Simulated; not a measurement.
The calculation used an electronic-structure code, DFT PBE, scalar-relativistic, plane waves, PAW. Settings: cutoff 420 eV, Γ-centred meshes spaced at most about 0.3 Å⁻¹, and about 0.25 Å⁻¹ or finer for metals (2π included), Gaussian smearing. No spin polarisation.

Each guess is relaxed in cell and atoms at zero pressure, on a coarse mesh first where it starts far from rest and then on a converged one. The steps can't lower the symmetry of the start, but it can rise. Energies are static (0 K, no zero-point motion).

Two unrelaxed guesses for Zr2AlC:

Guess 1.

```
CELL_PARAMETERS angstrom
-2.76223 2.76223 2.37637
2.76223 -2.76223 2.37637
2.76223 2.76223 -2.37637
ATOMIC_POSITIONS crystal
Zr 0.25000 0.75000 0.50000
Zr 0.75000 0.25000 0.50000
Al 0.00000 0.00000 0.00000
C 0.50000 0.50000 0.00000
```

Guess 2.

```
CELL_PARAMETERS angstrom
2.79108 0.00000 0.00000
0.00000 3.70351 0.00000
0.00000 0.00000 5.92545
ATOMIC_POSITIONS crystal
Zr 0.00000 0.00000 0.34140
Zr 0.00000 0.00000 0.65860
Al 0.00000 0.00000 0.00000
C 0.50000 0.00000 0.50000
```

Problem. Which guess leads to the lower structure, and by how much?

Solution. Guess 2 ends lower, by 56 meV/atom. Guess 1: I4/mmm at 18.1 Å³/atom → I4/mmm at 16.4 Å³/atom; Guess 2: Pmmm at 15.3 Å³/atom → Pmmm at 20.6 Å³/atom. The shortest distance is 2.74 Å (Al–C and Zr–Zr) in the end of guess 1 and 2.21 Å (Zr–C) in the end of guess 2. End of guess 1. Conventional cell: a = 4.891 Å, c = 5.483 Å. Zr is surrounded by 2 Zr at 2.74 Å, 4 Al at 2.80 Å, 4 C at 2.80 Å and 4 Zr at 3.46 Å; Al is surrounded by 2 C at 2.74 Å, 8 Zr at 2.80 Å and 4 C at 3.46 Å; C is surrounded by 2 Al at 2.74 Å, 8 Zr at 2.80 Å and 4 Al at 3.46 Å. End of guess 2. Conventional cell: a = 2.920 Å, b = 3.141 Å, c = 8.965 Å. Zr is surrounded by 2 C at 2.21 Å, 2 Zr at 2.92 Å, 1 Al at 2.93 Å and 3 Zr at 3.10–3.14 Å; around Al lie 2 Al at 2.92 Å, 2 Zr at 2.93 Å and 2 Al at 3.14 Å; C is surrounded by 4 Zr at 2.21 Å.

Ends held by symmetry can be saddle points. Neither end is the lowest form computed: that has the MAX phase (211) type, space group P6_3/mmc (No. 194), is reached from a Materials Project cell and lies 1.14 eV/atom below the better end. Even the lowest of the cells shown lies +0.46 eV/atom against the elements. Some candidate types were left out of the draw beforehand, so a known form may be missing.
